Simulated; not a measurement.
## Energy ranking of ScGe structures

Method: DFT PBE, scalar-relativistic, plane waves, PAW. All cells share a 420 eV cutoff and Γ-centred k meshes spaced at most 0.3 Å⁻¹ (0.19 for metals, 2π included).

All energies are static (0 K, no zero-point motion). The comparison covers the computed candidates alone. For metals, differences of a few meV/atom aren't resolved. No run is spin-polarised.

| # | started from | space group | atoms | V (Å³/atom) | ΔE (meV/atom) | gap on mesh (eV) |
| --- | --- | --- | --- | --- | --- | --- |
| 1 | database cell | Cmcm (No. 63) | 4 | 19.3 | 0 | 0.00 |
| 2 | nickel arsenide type, changed | P6_3/mmc (No. 194) | 4 | 21.1 | 277 | 0.00 |
| 3 | zinc blende type | F-43m (No. 216) | 2 | 29.9 | 1104 | 0.00 |

The lowest structure: Space group Cmcm (No. 63), orthorhombic, a = 4.032 Å, b = 10.128 Å, c = 3.782 Å. Sc is coordinated by 5 Ge at 2.77–2.80 Å and 2 Ge at 3.05 Å (next Sc at 3.34 Å); Ge is coordinated by 2 Ge at 2.63 Å, 5 Sc at 2.77–2.80 Å and 2 Sc at 3.05 Å. Its energy against the elements is -0.83 eV/atom. Formation energies are uncorrected and refer to the lowest elemental structures computed at the same level.

```xyz
4
Lattice="2.0161 -5.0642 0.0000 2.0161 5.0642 0.0000 0.0000 0.0000 3.7822" Properties=species:S:1:pos:R:3 pbc="T T T"
Sc    2.0161   -3.6861    0.9455
Sc    2.0161    3.6861    2.8366
Ge    2.0161   -0.9153    0.9455
Ge    2.0161    0.9153    2.8366
```

The second: Space group P6_3/mmc (No. 194), hexagonal, a = 3.571 Å, c = 7.631 Å. Sc is coordinated by 6 Ge at 2.81 Å; around Ge lie 6 Sc at 2.81 Å.

Run times: 7 of the runs behind this (inputs of 2 to 4 atoms) took 1.4 s to 3.1 min of wall time each (median 25 s), on 1 to 4 threads of Intel Xeon 6975P-C (Granite Rapids) or Intel Xeon Platinum 8488C (Sapphire Rapids), where recorded. Launch command of the longest: `dft run input.yaml --threads 1 --pin off --max-ram 2560MiB --backend cpu --events-out ev --progress --plain --runs-dir out`. Some hosts were shared with other jobs. The program was a development build.
